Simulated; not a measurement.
# La2NiO4

Method: r²SCAN, scalar-relativistic; collinear spin; PAW, 500 eV, Γ-centred 10×10×10 mesh, 0.05 eV Gaussian smearing. The datasets are the program's generated set soft_2.

```
La Ni O
1.0
    -1.94276    1.94276    6.24892
     1.94276   -1.94276    6.24892
     1.94276    1.94276   -6.24892
La Ni O
2 1 4
Direct
  0.36377 0.36377 0.00000
  0.63623 0.63623 0.00000
  0.00000 0.00000 0.00000
  0.50000 0.00000 0.50000
  0.00000 0.50000 0.50000
  0.17720 0.17720 0.00000
  0.82280 0.82280 0.00000
```

The chain of runs began from a cell as deposited in COD, expanded in volume.

Magnetic state: ferromagnetic, site spin moments Ni 1.61; O 0.10, 0.07 μB.

The run above is the reference. The same cell was run again with other input settings; several of them aren't fit for production, so the rows show the settings' effect and aren't properties of the material.

| keys changed | outcome | ΔE (meV/atom) | P (GPa) | gap on the mesh (eV) | cell moment (μB) | largest force component (eV/Å) | SCF iterations | rough core-seconds | new warnings |
| --- | --- | --- | --- | --- | --- | --- | --- | --- | --- |
| none (reference) | converged | 0.0 | 0.1 | metal | 1.99 | 0.000 | – | – | – |
| hamiltonian.pseudopotentials: {"kind": "nc"}; scf.initial_density.chi_scale: 0.1 | converged | – | 1.4 | metal | 1.91 | 0.385 | 18 | 250 | cutoff below recommended |
| hamiltonian.xc: "r2scan" → "revpbe"; scf.eigensolver.kind: "davidson" | converged | – | 4.0 | metal | 1.41 | 0.292 | 19 | 170 | – |
| kpoints.mp_grid.shift: [0.5, 0.5, 0.5]; scf.mixing.preconditioner: "kerker" | converged | 0.0 | 0.1 | metal | 1.99 | 0.000 | 19 | 240 | – |

ΔE is the energy with the smearing extrapolated to zero. It is left out where the change alters the Hamiltonian or the spin treatment. The varied runs start from atomic densities (corrected by the program's trained start where that serves), with the default search for lower states unless a row changes it, while the reference went on from a saved state, so a magnet may end in another state whatever the setting.

Question: What happens with these changes: scf.eigensolver.kind: "davidson"; basis.precision: "f64"; hamiltonian.xc: "r2scan" → "pbesol"; hamiltonian.hubbard: {"sites": [{"species": "Ni", "l": "d", "u_eff": 3.0}], "double_counting": "amf"}?

Answer: outcome converged, P (GPa) -3.8, gap on the mesh (eV) metal, cell moment (μB) 1.94, largest force component (eV/Å) 0.137, SCF iterations 23, rough core-seconds 180, new warnings filled band counts differ across k points.

Question: What happens with these changes: scf.occupations.method: "gaussian" → "fermi_dirac"; scf.occupations.width: 0.05 → 0.15?

Answer: outcome converged, ΔE (meV/atom) 0.4, P (GPa) -0.1, gap on the mesh (eV) metal, cell moment (μB) 1.95, largest force component (eV/Å) 0.065, SCF iterations 19, rough core-seconds 200.

Other pseudopotential files need their own cutoff; where it is too low, pressure and moments show the cutoff and not the files.

1 further run (cut off, refused for memory, with changed atoms or starts, or in doubt) is left out.

Of the reference: These numbers lack spin–orbit coupling. The run wasn't fully tested for a lower electronic state. Site moments are of spin, integrated over atomic spheres. Compounds of this kind are often insulators, Mott or charge-transfer ones with an open 3d shell, so the metal found may come from the functional, which lacks a U or exact exchange, or from the structure. Only parallel moments were tried, so the real magnetic order may be another.

Hardware for the timed runs behind this: 4 threads of Arm Neoverse V2. The hosts were shared, and the program was a development build.
